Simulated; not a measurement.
# From the elastic tensor of AlP at 11 GPa (stress–strain coefficients) to moduli and sound speeds

All numbers below come from an electronic-structure code, DFT PBEsol, scalar-relativistic, plane waves, PAW. Settings: 420 eV plane-wave cutoff, Γ-centred 10×10×10 mesh, fixed occupations. No spin polarisation.

It takes space group F-43m (No. 216, cubic). The conventional cell has a = 5.287 Å, b = 5.287 Å, c = 5.287 Å, α = 90.00°, β = 90.00°, γ = 90.00°. Around Al (site symmetry -43m) lie 4 P at 2.29 Å. P (site symmetry -43m) has 4 Al at 2.29 Å as nearest neighbours.

Relaxed-ion constants (GPa, on the Cartesian axes of the calculation):
```
164.8 111.4 111.4   0.0   0.0   0.0
111.4 164.8 111.4   0.0   0.0   0.0
111.4 111.4 164.8   0.0   0.0   0.0
  0.0   0.0   0.0  58.7   0.0   0.0
  0.0   0.0   0.0   0.0  58.7   0.0
  0.0   0.0   0.0   0.0   0.0  58.7
```

Density 2.605 g/cm³; 2 atoms in 36.94 Å³.

The values that follow are for a polycrystal of randomly turned grains, by Hill's mean where one number stands.

With S = C⁻¹: B_V = (C11+C22+C33+2(C12+C13+C23))/9, G_V = (C11+C22+C33−C12−C13−C23+3(C44+C55+C66))/15, 1/B_R = S11+S22+S33+2(S12+S13+S23), 15/G_R = 4(S11+S22+S33−S12−S13−S23)+3(S44+S55+S66); Hill is their mean. Then v_l = √((B+4G/3)/ρ), v_t = √(G/ρ), v_m = [(2/v_t³+1/v_l³)/3]^(−1/3) and Θ = (ħ/k_B)·v_m·(6π²n/V)^(1/3) for n atoms in the volume V; E = 9BG/(3B+G), ν = (3B−2G)/(2(3B+G)) and A^U = 5G_V/G_R + B_V/B_R − 6.

```json
{
  "Bulk modulus, Voigt / Reuss / Hill": "129.2 / 129.2 / 129.2 GPa",
  "Shear modulus, Voigt / Reuss / Hill": "45.9 / 39.7 / 42.8 GPa",
  "Young's modulus": "116 GPa",
  "Poisson ratio": "0.351",
  "Pugh ratio B/G": "3.02",
  "Universal anisotropy index": "0.78",
  "Longitudinal and transverse sound speeds": "8455 and 4053 m/s",
  "Debye temperature from the mean sound speed": "513 K"
}
```

Cost: 1 run of about 2.5 core-minutes, on AMD EPYC (Zen 3) (shared hosts).

At 11 GPa, AlP resists compression far better than shear, and its weakest response is to tetragonal shear: (C11−C12)/2 is less than half of C44. This is typical of an open tetrahedral network. Volume change must shorten the strong Al–P bonds, whereas tetragonal shear mainly bends bond angles, against weaker directional forces. Pressure generally widens this contrast in zinc-blende semiconductors, because the repulsion that stiffens the bonds against compression does little to stabilise the angles. The same soft shear accounts for the gap between the Voigt and Reuss shear moduli and for the low transverse sound speed.

The Pugh ratio of 3.02 would conventionally suggest ductility, but here it probably reflects the compressed, angularly soft framework rather than metallic bonding or easy dislocation motion. The positive shear and bulk combinations show that the lattice withstands small homogeneous strains. They do not establish that zinc blende is the preferred phase at this pressure, where a denser, sixfold-coordinated structure is a known competitor.
